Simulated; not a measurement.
A plane-wave DFT run (scalar-relativistic PAW potentials unless the input names others): input and command.

```yaml
crystal:
  lattice:
    - [2.8659201399, -2.8659201399, 0.0]
    - [2.8659201399, 0.0, -2.8659201399]
    - [8.1202981245, 4.5376113576, 4.5376113576]
  atoms:
    - { symbol: Zn, position: [0.67009861, -0.32990139, 0.7917] }
    - { symbol: Zn, position: [0.1423319433, 0.1423319433, 0.4583666667] }
    - { symbol: Zn, position: [0.6145652767, 0.6145652767, 0.1250333333] }
    - { symbol: Se, position: [0.3020402767, 0.3020402767, 0.8750333333] }
    - { symbol: Se, position: [0.77427361, -0.22572639, 0.5417] }
    - { symbol: Se, position: [0.2465069433, 0.2465069433, 0.2083666667] }
  symmetry: { detect: false }
basis:
  ecutwfc: 420
kpoints:
  mp_grid: { grid: [8, 8, 3] }
hamiltonian:
  xc: pbe
scf:
  occupations: { method: gaussian, width: 0.05 }
  mixing: { preconditioner: resta }
output:
  forces: true
  eigenvalues: true
  stress: true
```

```bash
dft run input.yaml --threads 2 --pin off --max-ram 5120MiB --backend cpu --events-out ev --progress --plain --runs-dir out
```

Abridged log:
```
Pseudopotentials: kind: paw
Pseudopotential: Zn, paw, valence charge 12, recommended cutoff 420 eV (normal)
Pseudopotential: Se, paw, valence charge 16, recommended cutoff 420 eV (normal)
Functional definition: PBE
Crystal: 6 atoms, lattice volume = 141.235 Å³
Basis set: ecut = 420 eV, 2753 PW (Γ), exchange–correlation on 60×60×144 points (8 copies of the dense FFT grid, shifted against one another)
Bands: 51, of which v1, the nominal top of the filled ones, is band 42 counted from 1 (41 counted from 0)
Symmetry: 1 space group operations
k-points: 98 of 192 (time reversal used)
Initial density: superposition of atomic densities (neutral atoms: chi_scale 0, normalization atom), corrected by the library's trained network
Initial wavefunctions: pseudopotential atomic-orbital guess
Functional: x = pbe(κ = 0.804, μ = 0.21951497), c = pbe(β = 0.06672455)
SCF iter   1: F=—  HF=-26367.750394 eV  |F-HF|=—  |Δ(HF+E_count)|=         —  Δρ=1.24e-3  dr2=3.53e-3  ethr=1.77e-3  ⟨swp⟩=6.2  Hψ=19819  notcnv=0  defer=30
SCF iter   2: F=—  HF=-26367.749852 eV  |F-HF|=—  |Δ(HF+E_count)|=   5.42e-4  Δρ=6.93e-4  dr2=1.15e-3  ethr=4.21e-6  ⟨swp⟩=2.0  Hψ=9319  notcnv=0  defer=152
SCF iter   3: F=—  HF=-26367.749846 eV  |F-HF|=—  |Δ(HF+E_count)|=   6.32e-6  Δρ=4.80e-4  dr2=2.48e-4  ethr=1.37e-6  ⟨swp⟩=2.0  Hψ=8273  notcnv=0  defer=68
automatic band count: iteration 3 solves 50 bands in place of 51: the levels show a gap, and the empty bands left out lie too high to hold charge; the band table lists the bands solved (type scf.n_extra_bands for more)
SCF iter   4: F=—  HF=-26367.749716 eV  |F-HF|=—  |Δ(HF+E_count)|=   1.30e-4  Δρ=1.33e-4  dr2=5.23e-5  ethr=2.95e-7  ⟨swp⟩=2.0  Hψ=8265  notcnv=0  defer=68
SCF iter   5: F=—  HF=-26367.749727 eV  |F-HF|=—  |Δ(HF+E_count)|=   1.11e-5  Δρ=8.18e-5  dr2=1.52e-5  ethr=6.22e-8  ⟨swp⟩=2.0  Hψ=8763  notcnv=0  defer=68
SCF iter   6: F=—  HF=-26367.749725 eV  |F-HF|=—  |Δ(HF+E_count)|=   2.36e-6  Δρ=3.06e-5  dr2=2.26e-6  ethr=1.81e-8  ⟨swp⟩=2.0  Hψ=8273  notcnv=0  defer=68
SCF iter   7: F=—  HF=-26367.749726 eV  |F-HF|=—  |Δ(HF+E_count)|=   1.16e-6  Δρ=1.40e-5  dr2=2.63e-7  ethr=2.69e-9  ⟨swp⟩=2.0  Hψ=8273  notcnv=0  defer=68
SCF iter   8: F=—  HF=-26367.749726 eV  |F-HF|=—  |Δ(HF+E_count)|=   3.70e-7  Δρ=1.67e-5  dr2=2.57e-7  ethr=1.19e-10  ⟨swp⟩=9.1  Hψ=22751  notcnv=0
SCF iter   9: F=-26367.749726 eV  HF=-26367.749726 eV  |F-HF|=1.22e-8  |Δ(HF+E_count)|=   1.16e-7  Δρ=2.59e-6  dr2=1.05e-8  ethr=1.19e-10  ⟨swp⟩=3.0  Hψ=19106  notcnv=0
SCF 1 converged in 9 iterations: F = -26367.749726 eV  dr2 = 1.05e-8
SCF converged after 9 iterations
Free energy (F): -26367.749726 eV
Harris-Foulkes:  -26367.749726 eV  (|F-HF|=1.22e-8)
Internal energy: -26367.749726 eV  (E = F + TS)
E sigma→0 (E₀):  -26367.749726 eV
Fermi energy:    6.866056 eV
--- Forces (eV/Å), atoms counted from 1 ---
  atom   1  Zn    -0.08635372    -0.01001834    -0.01001834
  atom   2  Zn     0.18694786     0.12451134     0.12451141
  atom   3  Zn     0.05989844     0.00269877     0.00269896
  atom   4  Se    -0.22335172     0.06377060     0.06377047
  atom   5  Se    -0.13122379    -0.13613573    -0.13613596
  atom   6  Se     0.19407584    -0.04483820    -0.04483851
--- Stress (GPa, compression-positive) ---
        1.551320       1.289846       1.289846
        1.289846      -0.980714       0.850668
        1.289846       0.850668      -0.980715
  P = ⅓ Tr σ = -0.1367 GPa (-1.367 kbar)
```

Apart from outputs and empty bands, the input differs from a reference run on usual settings in scf.mixing.preconditioner: not typed → "resta"; crystal.symmetry: not typed → {"detect": false}. The reference, at the same geometry (not necessarily relaxed), gave pressure -0.14 GPa, largest force 0.257 eV/Å, gap on the mesh 0.35 eV. This run converged in 9 SCF iterations (reference: 9) with an energy at zero smearing within 0.01 meV/atom of the reference's, pressure -0.14 GPa, largest force 0.257 eV/Å, gap on the mesh 0.35 eV.

It took 19 s on 2 threads of Intel(R) Xeon(R) 6975P-C (Granite Rapids), on a shared host, peak memory 0.75 GiB.